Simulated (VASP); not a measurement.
LuTe under changes of volume

One of the cells (28.116 Å³/atom); the others are scaled copies at fixed shape and fractional positions:

```
CELL_PARAMETERS angstrom
4.03170 0.00000 0.00000
-2.01585 3.49155 0.00000
0.00000 0.00000 3.99458
ATOMIC_POSITIONS crystal
Lu 0.00000 0.00000 0.50000
Te 0.66667 0.33333 0.00000
```

The cell comes from a database or a generator and needn't be the stable form of this composition.

| Property | Result |
| --- | --- |
| Program | VASP 6.6.1 |
| Functional | PBE |
| Potentials or basis | VASP PAW PBE potentials, release 64 (Lu, Te) |
| Cutoff | 520 eV |
| k mesh | 8 × 8 × 7 |
| Occupations | fermi-dirac, width 0.05 eV |
| Spin | no spin polarisation |

```tsv
volume (Å³/atom)	energy over the lowest point (meV/atom)	pressure (GPa)
25.910	?	?
26.462	19.27	4.1
27.013	7.83	2.5
28.116	0.00	-0.2
28.667	2.62	-1.4
29.218	9.01	-2.4
```

What does the run at 25.910 Å³/atom give?

Energy over the lowest point 36.48 meV/atom; pressure 5.9 GPa.

Worked out: A Birch-Murnaghan fit of order 3 (a polynomial in V^(-2/3)) to the other rows has its minimum at 28.04 Å³/atom with B0 = V·E''(V) = 63 GPa and B' = 4.4 at fixed shape and positions, which overstates the stiffness. It gives 36.53 meV/atom at 25.910 Å³/atom, against the run's 36.48, and -dE/dV = 5.9 GPa, against 5.9.

Energies are extrapolated to zero smearing.

Cost: 6 timed runs behind this (PBE equation of state; inputs of 2 atoms) needed 72 to 96 s of wall time each (median 90 s), on one MPI rank of Intel Xeon Platinum 8488C (Sapphire Rapids). Launch command: `mpirun -np 1 vasp_std > vasp.out`. The hosts were shared, so the times are rough.
